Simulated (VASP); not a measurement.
The system is Ga2Pt.

```
Ga Pt
1.0
     0.00000    2.95550    2.95550
     2.95550    0.00000    2.95550
     2.95550    2.95550    0.00000
Ga Pt
2 1
Direct
  0.25000 0.25000 0.25000
  0.75000 0.75000 0.75000
  0.00000 0.00000 0.00000
```

```yaml
Program: VASP 6.6.1
Task: relaxation of cell and atoms
Functional: PBE
Potentials_or_basis: VASP PAW PBE potentials, release 64 (Ga_d, Pt)
Cutoff: 600 eV
k_mesh: 12 × 12 × 12
Occupations: gaussian, width 0.1 eV
Spin: no spin polarisation
```

At the start: pressure 6.4 GPa; volume 17.21 Å³/atom.

**Question.** How do energy, volume and symmetry change on relaxing?

**Answer.** Over 3 steps the energy falls by 16.6 meV/atom and the volume is 18.10 Å³/atom (+5.2 %); space group Fm-3m (No. 225, to 0.05 Å).

The path:
| step | energy change (eV) | largest force (eV/Å) | pressure (GPa) | volume (Å³) |
| --- | --- | --- | --- | --- |
| 1 | 0.0000 | 0.0000 | 6.38 | 51.63 |
| 2 | -0.0111 | 0.0000 | -4.35 | 56.93 |
| 3 | -0.0499 | 0.0000 | -0.02 | 54.30 |

Final structure:
```
Ga Pt
1.0
     0.00000    3.00548    3.00548
     3.00548    0.00000    3.00548
     3.00548    3.00548    0.00000
Ga Pt
2 1
Cartesian
  1.5027 1.5027 1.5027
  4.5082 4.5082 4.5082
  0.0000 0.0000 0.0000
```

Cost: the PBE cell relaxation behind this (3 atoms in its input) took 2.8 min on one MPI rank of AMD EPYC 9R45 (Zen 5). The command was `mpirun -np 1 vasp_std > vasp.out`. The host was shared with other jobs.
